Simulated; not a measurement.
Debugging a band structure of TaSi2, space group P6_222 (the Python package of the program (0.2.0)).

Script `bands_tasi2.py`:
```python
"""Band structure of TaSi2."""

from dataclasses import dataclass
import sys

import dft
import matplotlib.pyplot as plt
import numpy as np


@dataclass(frozen=True)
class Settings:
    xc: str = "lda"
    mesh: tuple[int, ...] = (5, 5, 4)
    filling: str = "fermi_dirac"
    scf_tol: float = 1e-10
    n_empty: int = 8


settings = Settings()


def main() -> None:
    system = (
        dft.Lattice((4.78, 0.0, 0.0), (-2.39, 4.13960143, 0.0), (0.0, 0.0, 6.564))
        .atom("Ta", (0.5, 0.0, 0.5))
        .atom("Ta", (0.5, 0.5, 5 / 6))
        .atom("Ta", (0.0, 0.5, 1 / 6))
        .atom("Si", (1 / 6, 0.3333, 0.5))
        .atom("Si", (5 / 6, 1 / 6, 5 / 6))
        .atom("Si", (0.6667, 5 / 6, 1 / 6))
        .atom("Si", (5 / 6, 0.6667, 0.5))
        .atom("Si", (1 / 6, 5 / 6, 5 / 6))
        .atom("Si", (0.3333, 1 / 6, 1 / 6))
    )

    # high-symmetry points in fractions of the reciprocal vectors
    path = [
        ("G", (0.0, 0.0, 0.0)),
        ("M", (0.5, 0.0, 0.0)),
        ("K", (0.33333, 0.33333, 0.0)),
        ("G", (0.0, 0.0, 0.0)),
        ("A", (0.0, 0.0, 0.5)),
    ]
    calc = (
        system.calculation()
        .functional(settings.xc)
        .basis(31 * dft.Ry)
        .kpoints(*settings.mesh)  # the mesh must be finer for metals
        .occupations(settings.filling)
        .scf(tolerance=settings.scf_tol)
        .band_structure([point for _, point in path], intervals=10)
        .scf(extra_bands=settings.n_empty)
    )
    try:
        outcome = calc.run()
    except dft.NonConvergedError as error:
        sys.exit(f"no convergence: {error}")
    except dft.RefusalError as error:
        sys.exit(f"input refused: {error}")
    r = outcome.report

    n_atoms = len(r["lattice"]["sites"])
    print("F =", round(r["free_energy_ev"], 4), "eV for", n_atoms, "atoms")
    print("E(sigma -> 0) =", round(r["energy_sigma0_ev"], 4), "eV, TS =", round(r["entropy_ts_ev"], 5), "eV")
    print("closed by", r["closed_by"], "after", r["n_iterations"], "iterations")

    bands = outcome.band_structure()
    fermi = bands.fermi_energy_ev
    print(f"zero of the bands: {fermi:.3f} eV, the Fermi level found on the SCF mesh")
    reciprocal = 2 * np.pi * np.linalg.inv(outcome.lattice.cell_ang).T
    steps = np.linalg.norm(np.diff(bands.kpoints_frac @ reciprocal, axis=0), axis=1)
    distance = np.concatenate([[0], np.cumsum(steps)])
    fig, ax = plt.subplots(figsize=(5, 4))
    for channel, colour in zip(bands.channels, ("C0", "C3")):
        ax.plot(distance, channel.eigenvalues_ev - fermi, colour, lw=1)
    ax.set_xticks(distance[::10], [label for label, _ in path])
    ax.set(ylim=(-6, 6), ylabel="E - E_F (eV)", xlim=(0, distance[-1]))
    ax.grid(axis="x")
    fig.savefig("bands.png", dpi=100)
    first = bands.channels[0].eigenvalues_ev - fermi
    near = np.argsort(np.abs(first.mean(axis=0)))[:4]
    for band in sorted(near):
        print(f"band {band + 1}: {first[:, band].min():.3f} to {first[:, band].max():.3f} eV")


if __name__ == "__main__":
    main()
```

Running `python bands_tasi2.py` prints:
```text
Traceback (most recent call last):
  File "bands_tasi2.py", line 88, in <module>
    main()
    ~~~~^^
  File "bands_tasi2.py", line 25, in main
    dft.Lattice((4.78, 0.0, 0.0), (-2.39, 4.13960143, 0.0), (0.0, 0.0, 6.564))
    ~~~~~~~~~~~~~~^^^^^^^^^^^^^^^^^^^^^^^^^^^^^^^^^^^^^^^^^^^^^^^^^^^^^^^^^^^^^^^
TypeError: Lattice.__init__() takes 1 positional argument but 4 were given
```

Why does it end like this?

The fault: a lattice is made by Lattice.of, not by the class itself. Mended:

```diff
--- before
+++ after
@@ -24,3 +24,3 @@
     system = (
-        dft.Lattice((4.78, 0.0, 0.0), (-2.39, 4.13960143, 0.0), (0.0, 0.0, 6.564))
+        dft.Lattice.of((4.78, 0.0, 0.0), (-2.39, 4.13960143, 0.0), (0.0, 0.0, 6.564))
         .atom("Ta", (0.5, 0.0, 0.5))
```

The mended script runs so:

```console
$ python bands_tasi2.py
DeckWarning: at least one further symmetry operation maps every atom of the structure, as the run holds it, onto an atom to within 3.33e-5 (fractional), and is not used: no operation is sought that the atoms, as the run holds them, miss by more than 2.00e-5, twice crystal.symmetry.tolerance (1.0e-5). The run uses 4 unitary operations. The run imposes no operation that its atoms and lattice do not hold. Figures that only the operations left out would make equal are not made equal, and some can [...]
F = -32704.7153 eV for 9 atoms
E(sigma -> 0) = -32704.6599 eV, TS = 0.11078 eV
closed by deck_thresholds after 8 iterations
zero of the bands: 14.902 eV, the Fermi level found on the SCF mesh
band 30: -2.182 to -0.730 eV
band 31: -2.147 to 0.475 eV
band 32: -1.715 to 1.072 eV
band 33: -0.022 to 1.589 eV
```
(Warnings from the package without file and line, shortened.)

What to keep in mind:
- Absolute energies stand on the zero of these potentials, so only differences at equal settings mean something. A total without «per atom» is that of the whole cell that was run.
- Spin is left out of this run.
- The computed bands are complete only to about 3.2 eV above the Fermi level.
- For a metal this k-point mesh is coarse: on a finer one energies can move by several to tens of meV an atom and pressures by half a GPa or more, differences at one mesh by less.
- Of the deposited cell: the entry's cell lengths or inner coordinates differ somewhat from later room-temperature determinations.
- The starting cell is as deposited in a crystallographic database; the results hold for this polymorph, which needn't be the stable one.
- Gaps and levels are Kohn-Sham values on a finite set of k-points, without spin-orbit coupling.
- Timing: 32 s on 1 thread of Arm Neoverse V1, with other jobs on the host, peak memory 0.47 GiB.
